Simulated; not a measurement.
ZnCu (Pm-3m), elastic constants by finite strains: input and output

Method: r²SCAN, all-electron LAPW, scalar-relativistic.

The cell comes from a PAW relaxation under the same functional.

Launched as:

```sh
dft run input.yaml --threads 1 --pin off --max-ram 2560MiB --backend cpu --events-out ev --progress --plain --runs-dir out
```

Input file:

```yaml
crystal:
  lattice:
    - [2.91869652483, 0.0, 0.0]
    - [0.0, 2.91869652483, 0.0]
    - [0.0, 0.0, 2.91869652483]
  atoms:
    - { symbol: Zn, position: [0.5, 0.5, 0.5] }
    - { symbol: Cu, position: [0.0, 0.0, 0.0] }
kpoints:
  mp_grid: { grid: [14, 14, 14] }
scf:
  occupations: { method: fermi_dirac, width: 0.05 }
hamiltonian:
  xc: r2scan
  pseudopotentials: { kind: all_electron, lapw: { basis_error: 0.001 } }
elastic:
  mode: relaxed_ion
  stencil: four_point
  amplitude: 0.003
```

Output:

```
Warning: RAYON_NUM_THREADS=1 ignored (pool sized by the plan → 1); use --threads N
LAPW: plane waves up to 9.225 Å⁻¹, error target 1.0e-3 eV per atom; small_component_spin mean_spin; Cu in spheres of 1.227 Å, 19 of its electrons in bands, Dirac shells []; Zn in spheres of 1.225 Å, 20 of its electrons in bands, ...
Engine: dft, aarch64-unknown-linux-gnu
Pseudopotentials: kind: all_electron
Pseudopotential: Zn, LAPW, valence charge 20, lapw/all_electron/scalar/gaussian/Zn, Koelling and Harmon's equation, gaussian nucleus
Pseudopotential: Cu, LAPW, valence charge 19, lapw/all_electron/scalar/gaussian/Cu, Koelling and Harmon's equation, gaussian nucleus
Functional definition: r2SCAN
  parameter k0 = 0.174
  parameter k1 = 0.065
  parameter a1 = 4.9479
  exchange = r2scan_x(k0 = k0, k1 = k1, a1 = a1)
  correlation = r2scan_c
Crystal: 2 atoms, lattice volume = 24.864 Å³
Basis set: ecut = 324.22716961483803 eV, 341 PW (Γ), exchange–correlation at level 3
Bands: 24, of which v1, the nominal top of the filled ones, is band 20 counted from 1 (19 counted from 0)
Symmetry: 48 space group operations
Space group: Pm-3m (ITA 221), of the structure as read, at distance tolerance 2.9e-5 Å
k-points: 120 of 2744
Non-local potential: Zn, projectors of the file, none
Non-local potential: Cu, projectors of the file, none
Initial density: superposition of atomic densities (chi_scale 0.1, normalization cell, long waves kept (reshape's long-wave potential 0.00 eV rms))
Initial wavefunctions: plane waves of lowest kinetic energy (no species holds an atomic orbital)
Functional: x = r2scan, c = r2scan; τ floored in thin density (d = 2e-4 eV/Å³)
iter 1 solved again at ethr=8.57e-4 eV; its pass at ethr=1.00e-1 eV (dr2=3.34e-1 eV) is discarded
SCF iter   1: F=—  HF=-93923.792134 eV  |F-HF|=—  |Δ(HF+E_count)|=         —  Δρ=4.15e-2  dr2=3.35e-1  dr2_τ=3.21e0  ethr=8.57e-4  ⟨swp⟩=2.3  Hψ=18155  notcnv=0
[... 166 lines left out ...]
  C = ∂σ_k/∂η_j (tension-positive GPa; Voigt order 11 22 33 23 13 12):
       181.682    109.937    109.937     -0.000     -0.000     -0.000
       109.937    181.682    109.937     -0.000     -0.000     -0.000
       109.937    109.937    181.682     -0.000     -0.000     -0.000
        -0.000      0.000     -0.000    107.608      0.000     -0.000
        -0.000     -0.000      0.000     -0.000    107.608      0.000
        -0.000      0.000      0.000      0.000      0.000    107.608
  reference stress σ⁰ (GPa):      0.071      0.071      0.071      0.000     -0.000     -0.000
  no Pulay correction (none for the plane-wave cutoff is built on LAPW): the batch's stresses and constants are at fixed plane waves
  C* (energy form; C + prestress term) asymmetry max|C*_kj − C*_jk| = 2.842e-14 GPa — a small one proves nothing (zero by symmetry where the batch's group is 432, −43m or m−3m); a large one is finite-difference/SCF noise where ...
  moduli (Voigt/Reuss/Hill, GPa): K = 133.85/133.85/133.85   G = 78.91/59.79/69.35   E = 177.41   ν = 0.279
  mechanically stable: yes (min eigenvalue of sym C = 71.74 GPa)
  where every solve meets its electron count the energy-path curvature estimates C_jj along a normal strain and C_jj − ¼(σ⁰_aa + σ⁰_bb) along a shear (ab), closely only under elastic.basis: deformed
  strain η (Voigt 11):  stress-route row diagonal C_11 = 181.68 GPa, energy-path curvature d²(F+E_count)/dδ²/Ω₀ = 181.69 GPa
    cells at ±δ against ±2δ: C11 181.43 and 180.67 GPa, apart by 0.42 % of the column's largest entry
         δ    σ_11 (GPa)             F (eV)   n_scf  n_hpsi   n_pw
    -6.000e-3      -1.0256      -93923.2442831       8  218211    341   relax 0 steps, max|allowed force component| 7.89e-31 eV/Å
    -3.000e-3      -0.4767      -93923.2446331       8  219417    341   relax 0 steps, max|allowed force component| 4.68e-30 eV/Å
     3.000e-3       0.6119      -93923.2445690       8  218484    341   relax 0 steps, max|allowed force component| 5.92e-31 eV/Å
     6.000e-3       1.1424      -93923.2441605       9  236947    341   relax 0 steps, max|allowed force component| 5.32e-30 eV/Å
  strain η (Voigt 23):  stress-route row diagonal C_44 = 107.61 GPa, energy-path curvature d²(F+E_count)/dδ²/Ω₀ = 107.59 GPa
    cells at ±δ against ±2δ: C44 107.64 and 107.73 GPa, apart by 0.08 % of the column's largest entry
         δ    σ_23 (GPa)             F (eV)   n_scf  n_hpsi   n_pw
    -6.000e-3      -0.6464      -93923.2444271       8  345702    341   relax 0 steps, max|allowed force component| 3.94e-31 eV/Å
    -3.000e-3      -0.3229      -93923.2446527       8  349190    341   relax 0 steps, max|allowed force component| 3.94e-31 eV/Å
     3.000e-3       0.3229      -93923.2446527       9  379186    341   relax 0 steps, max|allowed force component| 7.89e-31 eV/Å
     6.000e-3       0.6464      -93923.2444271       8  345096    341   relax 0 steps, max|allowed force component| 3.94e-31 eV/Å
```

Self-consistency was reached.

### Elastic moduli

Elastic constants of a crystal by Kohn-Sham DFT: slopes of the stress over finite engineering strains of the given cell, Voigt indices, Cartesian axes as in the input; Hill averages of a grain aggregate, Debye temperature from the mean sound speed over directions.

```json
{
  "Bulk modulus": "133.9 GPa",
  "Shear modulus": "69.35 GPa",
  "Young modulus": "177.4 GPa",
  "Poisson ratio": "0.2791",
  "Bulk over shear modulus": "1.93",
  "Elastic anisotropy index": "1.6",
  "Least young modulus": "98.79 GPa",
  "Largest young modulus": "254.6 GPa",
  "Longitudinal sound speed": "5127 m/s",
  "Transverse sound speed": "2838 m/s",
  "Elastic debye temperature": "397.5 K",
  "Linear compressibility (x, y, z)": "2.49, 2.49, 2.49 1/TPa",
  "Zener ratio": "3",
  "Cauchy pressure": "2.33 GPa"
}
```

**Strained cells**

Stress of each strained cell less that at rest, tension positive.

| strain component | strain | stress xx (GPa) | stress yy (GPa) | stress zz (GPa) | stress yz (GPa) | stress xz (GPa) | stress xy (GPa) | relaxation steps |
| --- | --- | --- | --- | --- | --- | --- | --- | --- |
| xx | -0.006 | -1.096 | -0.6791 | -0.6791 | 0 | 0 | 0 | 0 |
| xx | -0.003 | -0.5472 | -0.3344 | -0.3344 | 0 | 0 | 0 | 0 |
| xx | 0.003 | 0.5414 | 0.326 | 0.326 | 0 | 0 | 0 | 0 |
| xx | 0.006 | 1.072 | 0.6461 | 0.6461 | 0 | 0 | 0 | 0 |
| yz | -0.006 | -0.0081 | -0.0048 | -0.0048 | -0.6464 | 0 | 0 | 0 |
| yz | -0.003 | -0.002 | -0.0012 | -0.0012 | -0.3229 | 0 | 0 | 0 |
| yz | 0.003 | -0.002 | -0.0012 | -0.0012 | 0.3229 | 0 | 0 | 0 |
| yz | 0.006 | -0.0081 | -0.0048 | -0.0048 | 0.6464 | 0 | 0 | 0 |

Elastic constants:

| Property | Result |
| --- | --- |
| Pressure at rest | -0.071 GPa |
| Least elastic eigenvalue | 71.74 GPa |
| Elastically stable | yes |

| index | elastic (GPa) |
| --- | --- |
| 11 | 181.7 |
| 12 | 109.9 |
| 44 | 107.6 |

Limits of these numbers: responses of metals move with mesh and smearing.

It took 11 min on 1 thread of Arm Neoverse V2 (shared host), peak memory 1.4 GiB.
